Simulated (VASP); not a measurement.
A run of VASP 6.6.1 is set up as follows.

File POSCAR:

```
MgAl2C2
1.0
    3.3770000000      0.0000000000      0.0000000000
   -1.6885000000      2.9245677886      0.0000000000
    0.0000000000      0.0000000000      5.8170000000
Al Mg C
2 1 2
Direct
    0.6666666667      0.3333333333      0.6227000000
    0.3333333333      0.6666666667      0.3773000000
    0.0000000000      0.0000000000      0.0000000000
    0.6666666667      0.3333333333      0.2654000000
    0.3333333333      0.6666666667      0.7346000000
```

INCAR.step1

```
SYSTEM = MgAl2C2
ALGO     = Normal         ! electronic algorithm
EDIFF    = 1E-8           ! SCF threshold, eV
ENCUT    = 520            ! plane-wave cutoff, eV
GGA      = PE             ! functional
ISIF     = 2              ! what is computed and relaxed
ISMEAR   = 0              ! smearing method
LASPH    = .True.         ! aspherical terms in the spheres
LCHARG   = .False.        ! write CHGCAR
LEPSILON = .True.         ! dielectric tensor by DFPT
LREAL    = .False.        ! projectors in reciprocal space
LWAVE    = .False.        ! write WAVECAR
NELM     = 80             ! most SCF steps
PREC     = Accurate       ! precision mode
SIGMA    = 0.02           ! smearing width, eV
```

File KPOINTS.step1:

```
Automatic mesh
0
G
  8 8 6
  0 0 0
```

The input INCAR.step2:

```
SYSTEM = MgAl2C2
ALGO     = Normal         ! electronic algorithm
EDIFF    = 1E-5           ! SCF threshold, eV
ENCUT    = 520            ! plane-wave cutoff, eV
GGA      = PE             ! functional
ISIF     = 2              ! what is computed and relaxed
ISMEAR   = 0              ! smearing method
LASPH    = .True.         ! aspherical terms in the spheres
LCHARG   = .False.        ! write CHGCAR
LREAL    = .False.        ! projectors in reciprocal space
LWAVE    = .True.         ! write WAVECAR
NELM     = 80             ! most SCF steps
PREC     = Accurate       ! precision mode
SIGMA    = 0.02           ! smearing width, eV
```

The input KPOINTS.step2:

```
k-points
0
Gamma
  6 6 4
  0 0 0
```

File INCAR.step3:

```
SYSTEM = MgAl2C2
AEXX     = 0.1269         ! exact-exchange fraction
ALGO     = Normal         ! electronic algorithm
EDIFF    = 1E-6           ! SCF threshold, eV
ENCUT    = 520            ! plane-wave cutoff, eV
GGA      = PE             ! functional
HFRCUT   = -1           
ISIF     = 2              ! what is computed and relaxed
ISMEAR   = 0              ! smearing method
ISTART   = 1            
LASPH    = .True.         ! aspherical terms in the spheres
LCHARG   = .False.        ! write CHGCAR
LHFCALC  = .True.         ! exact exchange
LREAL    = .False.        ! projectors in reciprocal space
LWAVE    = .False.        ! write WAVECAR
NELM     = 80             ! most SCF steps
PREC     = Accurate       ! precision mode
PRECFOCK = Fast         
SIGMA    = 0.02           ! smearing width, eV
```

File KPOINTS.step3:

```
k-points
0
Gamma
  6 6 4
  0 0 0
```

The input KPOINTS_OPT:

```
path GMKGALHA,LM,KH
10
line-mode
reciprocal
 0.0000000000  0.0000000000  0.0000000000  G
 0.5000000000  0.0000000000  0.0000000000  M

 0.5000000000  0.0000000000  0.0000000000  M
 0.3333333333  0.3333333333  0.0000000000  K

 0.3333333333  0.3333333333  0.0000000000  K
 0.0000000000  0.0000000000  0.0000000000  G

 0.0000000000  0.0000000000  0.0000000000  G
 0.0000000000  0.0000000000  0.5000000000  A

 0.0000000000  0.0000000000  0.5000000000  A
 0.5000000000  0.0000000000  0.5000000000  L

 0.5000000000  0.0000000000  0.5000000000  L
 0.3333333333  0.3333333333  0.5000000000  H

 0.3333333333  0.3333333333  0.5000000000  H
 0.0000000000  0.0000000000  0.5000000000  A

 0.5000000000  0.0000000000  0.5000000000  L
 0.5000000000  0.0000000000  0.0000000000  M

 0.3333333333  0.3333333333  0.0000000000  K
 0.3333333333  0.3333333333  0.5000000000  H
```

Potentials or basis: VASP PAW PBE potentials, release 64 (Al, Mg, C).

Command:

```sh
$ cat potpaw_PBE.64/Al/POTCAR potpaw_PBE.64/Mg/POTCAR potpaw_PBE.64/C/POTCAR > POTCAR
$ cp INCAR.step1 INCAR
$ cp KPOINTS.step1 KPOINTS
$ mpirun -np 1 vasp_std > vasp.out
$ cp INCAR.step2 INCAR
$ cp KPOINTS.step2 KPOINTS
$ mpirun -np 1 vasp_std > vasp.out
$ cp INCAR.step3 INCAR
$ cp KPOINTS.step3 KPOINTS
$ mpirun -np 1 vasp_std > vasp.out
```

Problem. Estimate the pressure.

Solution. 1.1 GPa.

Problem. What does it give for the band gap along the path?

Solution. 2.35 eV, indirect (least direct gap 3.42 eV).

Levels at the corners of the path, in eV from the valence-band top:
```csv
point,band 4,band 5,band 6,band 7,band 8,band 9,band 10,band 11,band 12
Γ,-1.05,-1.05,-0.51,0.00,0.00,4.20,5.56,7.57,7.59
M,-5.19,-3.86,-2.69,-2.31,-0.84,2.62,5.56,5.64,7.11
M,-5.19,-3.86,-2.69,-2.31,-0.84,2.62,5.56,5.64,7.11
K,-4.91,-4.91,-3.23,-2.77,-2.77,2.89,7.23,7.23,7.82
K,-4.91,-4.91,-3.23,-2.77,-2.77,2.89,7.23,7.23,7.82
Γ,-1.05,-1.05,-0.51,0.00,0.00,4.20,5.56,7.57,7.59
Γ,-1.05,-1.05,-0.51,0.00,0.00,4.20,5.56,7.57,7.67
A,-3.59,-0.90,-0.90,-0.20,-0.20,5.27,6.27,7.44,7.44
A,-3.59,-0.90,-0.90,-0.20,-0.20,5.27,6.27,7.44,7.44
L,-6.08,-2.50,-2.04,-1.75,-1.20,2.44,4.63,5.29,5.62
L,-6.08,-2.50,-2.04,-1.75,-1.20,2.44,4.63,5.29,5.62
H,-5.66,-5.61,-3.97,-1.25,-1.25,4.58,4.58,4.67,7.52
H,-5.66,-5.61,-3.97,-1.25,-1.25,4.58,4.58,4.67,7.52
A,-3.59,-0.90,-0.90,-0.20,-0.20,5.27,6.27,7.44,7.44
L,-6.08,-2.50,-2.04,-1.75,-1.20,2.44,4.63,5.29,5.62
M,-5.19,-3.86,-2.69,-2.31,-0.84,2.62,5.56,5.64,7.11
K,-4.91,-4.91,-3.23,-2.77,-2.77,2.89,7.23,7.23,7.82
H,-5.66,-5.61,-3.97,-1.25,-1.25,4.58,4.58,4.67,7.52
```

Caveat: the PAW data sets were made with another functional, which shifts forces and pressure a little.

Run time: the PBE-EpsX band structure behind this (5 atoms in its input) took 25 min of wall time on one MPI rank of Intel Xeon 6975P-C (Granite Rapids). The host was shared with other jobs, which can slow a run.
